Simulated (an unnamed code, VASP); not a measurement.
BN: VASP beside the unnamed code

```
B N
1.0
     2.51218    0.00000    0.00000
    -1.25609    2.17561    0.00000
     0.00000    0.00000    8.34316
B N
2 2
Direct
  0.33333 0.66667 0.25000
  0.66667 0.33333 0.75000
  0.33333 0.66667 0.75000
  0.66667 0.33333 0.25000
```

The cell is a database's computed one.

Alike in both runs: functional PBE; k mesh 12 × 12 × 4; occupations gaussian, width 0.02 eV; no spin polarisation.

The unnamed code relaxed the structure, and its values are those at the end. VASP's run is a single point on that final structure, the one shown.

|  | VASP | unnamed code |
| --- | --- | --- |
| version | VASP 6.6.1 | unnamed code |
| potentials or method | VASP PAW PBE potentials, release 64 (B, N) | scalar-relativistic, plane waves, PAW |
| plane-wave cutoff (eV) | 520 | 420 |
| valence electrons in the cell | 16 | 16 |

VASP gave:

* gap on the k mesh at the Fermi level (eV): 4.40
* least direct gap on the mesh (eV): 4.66
* pressure (GPa): 0.1

Q: Estimate the unnamed code's values.

A: gap on the k mesh at the Fermi level (eV): 4.40; least direct gap on the mesh (eV): 4.66; pressure (GPa): 0.0.

Caveats: this functional lacks dispersion, which binds the layers, so the pressure and a relaxed spacing across them are unreliable. A k mesh can miss the band edges. PBE gaps usually lie below the measured ones, often by a third to a half.
